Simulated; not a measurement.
# Computed properties of CaIn

```
Ca In
1.0
     3.84337    0.00000    0.00000
     0.00000    3.84337    0.00000
     0.00000    0.00000    3.84337
Ca In
1 1
Direct
  0.00000 0.00000 0.00000
  0.50000 0.50000 0.50000
```

Atoms are numbered in the order listed.

Structure from Materials Project entry mp-20263 (possibly hypothetical), not relaxed further.

No spin–orbit coupling, which matters for the heavy atoms here.

All numbers are computed: DFT, LDA, all-electron LAPW, scalar-relativistic; DFT, LDA, PAW with the program's default frozen-core files, scalar-relativistic.

For LAPW: a Γ-centred 9×9×9 k mesh, Fermi–Dirac smearing of 0.05 eV, basis error target 1 meV/atom, no spin polarisation. PAW takes a cutoff of 420 eV at this cell (files made with PBE, cores remade for this functional). The runs share mesh, smearing and spin set-up. Values come from LAPW unless marked.

```yaml
Pressure_at_this_cell: -3.16 GPa
Band_gap: "none: with an odd electron count and no spin polarisation the bands can't all be full, a metal in this set-up (spin order or a larger cell could open a gap)"
Density_of_states_at_the_Fermi_level_0.2_eV_bin: 1.14 states/eV per cell
Löwdin_charges_with_0.27_e_of_the_cell_spilling_out_of_the_atomic_basis_so_their_sizes_and_signs_hang_on_that_basis: Ca1 1.63, In2 -1.35 e
Bader_charges_from_the_PAW_run: Ca1 +1.17, In2 -1.17 e
Volume_per_atom: 191.6 bohr³
```

Timing: two timed runs behind this (inputs of 2 atoms) needed 11 s of wall time each, on one thread (processor not recorded). The program was a development build.
